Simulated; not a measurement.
BaZnSO: settings compared

The command:

```bash
dft run input.yaml --threads 1 --pin off --max-ram 2560MiB --backend cpu --events-out ev --progress --plain --runs-dir out
```

The input file (plane waves):

```yaml
crystal:
  lattice:
    - [4.017546, 0.0, 0.0]
    - [2.008773, -6.51732, 0.0]
    - [0.0, 0.0, -6.203422]
  atoms:
    - { symbol: Ba, position: [0.39205, 0.2159, 0.75] }
    - { symbol: Ba, position: [0.60795, 0.7841, 0.25] }
    - { symbol: Zn, position: [0.09778, 0.80444, 0.75] }
    - { symbol: Zn, position: [0.90222, 0.19556, 0.25] }
    - { symbol: S, position: [0.69394, 0.61212, 0.75] }
    - { symbol: S, position: [0.30606, 0.38788, 0.25] }
    - { symbol: O, position: [0.0, 0.0, 0.0] }
    - { symbol: O, position: [0.0, 0.0, 0.5] }
  symmetry: { tolerance: 0.0003 }
kpoints:
  mp_grid: { grid: [5, 5, 3], shift: [0, 0, 0] }
magnetization:
  spin_polarized: false
scf:
  occupations: { method: fermi_dirac }
hamiltonian:
  pseudopotentials: { kind: paw }
  xc: r2scan
total_charge: 1
basis:
  ecutwfc: 500
output:
  forces: true
  stress: true
  eigenvalues: true
  write_density: true
  write_potential: true
  elf: true
  volumetric_format: npy
```

Origin of the cell: a database entry, scaled a little.

The smearing width isn't typed, so it takes its default of 0.1 eV.

Output of this run (shortened):

```
Pseudopotentials: kind: paw
Pseudopotential: Ba, paw, valence charge 10, recommended cutoff 500 eV (meta_gga), Ba.paw
Pseudopotential: Zn, paw, valence charge 12, recommended cutoff 500 eV (meta_gga), Zn.paw
Pseudopotential: S, paw, valence charge 6, recommended cutoff 500 eV (meta_gga), S.paw
Pseudopotential: O, paw, valence charge 6, recommended cutoff 500 eV (meta_gga), O.paw
Functional definition: r2SCAN
  exchange = r2scan_x(k0 = k0, k1 = k1, a1 = a1)
  correlation = r2scan_c
Crystal: 8 atoms, lattice volume = 162.428 Å³
Basis set: ecut = 500 eV, 4151 PW (Γ), exchange–correlation on 120×200×192 points (64 copies of the dense FFT grid, shifted against one another)
Bands: 42, of which v1, the nominal top of the filled ones, is band 34 counted from 1 (33 counted from 0)
[… 15 lines left out …]
Initial density: superposition of atomic densities (neutral atoms scaled as one to the charged cell's electrons: chi_scale 0, normalization atom), corrected by the library's trained network
Functional: x = r2scan, c = r2scan; τ floored in thin density (d = 2e-4 eV/Å³)
SCF iter   1: F=—  HF=-21548.657382 eV  Δρ=5.99e-2  dr2=6.49e0  dr2_τ=2.61e-1
SCF iter   2: F=—  HF=-21547.317523 eV  Δρ=1.24e-2  dr2=5.66e-1  dr2_τ=7.49e-2  defer=50
SCF iter   3: F=—  HF=-21547.138157 eV  Δρ=9.35e-3  dr2=3.81e-1  dr2_τ=1.98e-3  defer=50
SCF iter   4: F=—  HF=-21547.081461 eV  Δρ=6.34e-3  dr2=5.15e-2  dr2_τ=5.77e-4  defer=50
SCF iter   5: F=—  HF=-21547.093731 eV  Δρ=3.33e-3  dr2=2.70e-2  dr2_τ=1.27e-3  defer=50
[… 2 lines left out …]
SCF iter   8: F=—  HF=-21547.085631 eV  Δρ=3.91e-4  dr2=3.12e-4  dr2_τ=1.21e-5  defer=50
SCF iter   9: F=—  HF=-21547.085630 eV  Δρ=2.47e-4  dr2=1.64e-4  dr2_τ=3.86e-6  defer=50
SCF iter  10: F=—  HF=-21547.085609 eV  Δρ=1.97e-5  dr2=1.32e-6  dr2_τ=3.46e-8  defer=50
SCF iter  11: F=—  HF=-21547.085512 eV  Δρ=1.01e-5  dr2=1.76e-7  dr2_τ=8.93e-9  defer=50
SCF iter  12: F=-21547.085512 eV  HF=-21547.085512 eV  Δρ=4.17e-6  dr2=2.65e-8  dr2_τ=1.31e-9
SCF 1 converged in 12 iterations: F = -21547.085512 eV  dr2 = 2.65e-8
SCF converged after 12 iterations
Free energy (F): -21547.085512 eV
Harris-Foulkes:  -21547.085512 eV  (|F-HF|=2.05e-8)
Internal energy: -21546.915648 eV  (E = F + TS)
E sigma→0 (E₀):  -21547.000580 eV
Entropy (-TS):   -0.169864 eV (-21.233 meV/atom)
Fermi energy:    6.575236 eV
--- Per-component energies (eV) ---
  E_band       = -46.373689
  E_kinetic    = 1147.486391
  E_local      = -5722.171356  (includes V_loc(G=0)·N_el)
  E_nonlocal   = 1497.979820
  E_hartree    = 2376.834155
  E_xc         = -883.835427
  E_vxc        = -790.671933  (∫ρ·V_xc dr)
  E_paw        = -15741.353146  (= ΣΔE_a)
  E_vpaw       = -974.953621  (= ΣTr[D̂ρ^β])
  E_aug_tail   = 0.001897  (compensation charges beyond the density's cutoff)
  E_vtau       = 42.276819  (kinetic-family band-sum trace: ∫τ·v_τ [+ j·A + Jᵃ·Aᵃ] dr)
  E_ewald      = -4221.350161
  E_core_change = -0.507821  (= ΣΔE_core)
  E_smearing   = -0.169864  (= −TS)
  E_deformation_potential = 15.605382  (in the stress; not in F)
  Σ components = -21547.085512   (vs F -21547.085512, Δ=0.00e0)
--- Forces (eV/Å), atoms counted from 1 ---
[… 3 lines left out …]
  atom   4  Zn     0.000000     0.359982     0.000000
  atom   5  S      0.000000    -0.370875     0.000000
  atom   6  S      0.000000     0.370875     0.000000
  atom   7  O      0.000000     0.000000     0.000000
  atom   8  O      0.000000     0.000000     0.000000
  max |Σ_I F_I| component: 1.11e-16 eV/Å
--- Stress (GPa, compression-positive) ---
        0.195987       0.000000       0.000000
        0.000000       1.073402       0.000000
        0.000000       0.000000       0.016288
  P = ⅓ Tr σ = 0.4286 GPa (4.286 kbar)
```

The same input was run again with these changes:

1. `basis.ecutrho_ratio` default → 6
2. `basis.ecutwfc` 500 → "44.1 Ry"
3. `scf.algorithm` default → density_mixing; `kpoints.mp_grid.grid` [5, 5, 3] → [8, 8, 4]
4. `scf.convergence.dr2_threshold` default → 1.0e-09

| run | end | SCF iterations | P (GPa) | max force component (eV/Å) | moment (μB) | ΔE(σ→0) (meV/atom) |
| --- | --- | --- | --- | --- | --- | --- |
| base | converged | 12 | – | 0.371 | – | 0 |
| 1 | converged | 12 | – | 0.371 | – | -0.03 |
| 2 | converged | 12 | – | 0.371 | – | -0.98 |
| 3 | converged | 12 | – | 0.378 | – | 0.41 |
| 4 | converged | 15 | – | 0.371 | – | 0.00 |

Energies are compared only where functional, datasets, charge and starting cell are the same.

Caveats of the base run: charged cell with a uniform background, whose pressure depends on convention; no moments, though an odd count or open d shells may carry them; the k mesh is coarse if the cell is a metal.

The base run took 32 s on 1 thread of Arm Neoverse V1, on a shared host, peak memory 0.78 GiB, from the program's own first density.
